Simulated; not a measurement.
# ZrRh: strain and displacement

```xyz
2
Lattice="3.2950 0.0000 0.0000 0.0000 3.2950 0.0000 0.0000 0.0000 3.2950" Properties=species:S:1:pos:R:3 pbc="T T T"
Zr    1.6475    1.6475    1.6475
Rh    0.0000    0.0000    0.0000
```

Atoms are numbered in the order listed.

The cell is COD entry 1523579, as deposited and not checked against the literature; nothing was relaxed.

Spin polarisation is left out, and whether a magnetic state lies lower isn't shown here.

The calculation used DFT, PBE, PAW with the program's default frozen-core files, scalar-relativistic.

Sampling and basis: a Γ-centred 11×11×11 k mesh, Fermi–Dirac smearing of 0.05 eV, cutoff 420 eV, no spin polarisation.

The unchanged cell is at 0.10 GPa, so energy changes include a term −P ΔV where the volume moves.

In a metal, stresses and small energies carry noise from the k mesh.

x, y and z are the Cartesian axes of the cell as listed; fractional coordinates follow a strain, and an engineering shear is twice the off-diagonal strain component.

(1) One change gave: energy change +9.0 meV/atom; stress change (xx, yy, zz, yz, xz, xy) 5.30, 5.30, 5.14, 0.00, 0.00, 0.00 GPa, compression positive. Which change was it?
A. atom 2 (Rh) moved by (0.0173, 0.0173, 0.0173) Å
B. z strained by +3 % at fixed volume
C. x and y strained by -1.5 %, z held

Answers

(1) C. For z strained by +3 % at fixed volume: energy change +2.3 meV/atom; stress change (xx, yy, zz, yz, xz, xy) 0.34, 0.34, -1.32, 0.00, 0.00, 0.00 GPa, compression positive. For atom 2 (Rh) moved by (0.0173, 0.0173, 0.0173) Å: energy change +0.9 meV/atom; stress change (xx, yy, zz, yz, xz, xy) 0.04, 0.04, 0.04, 0.01, 0.01, 0.01 GPa, compression positive; change of the force on Rh2 (-0.069, -0.069, -0.069) eV/Å.

Cost: 4 timed runs behind this (inputs of 2 atoms) took 7.3 to 13 s of wall time each, on one thread of Arm Neoverse V1 (where recorded). Some hosts were shared, and the program was a development build.
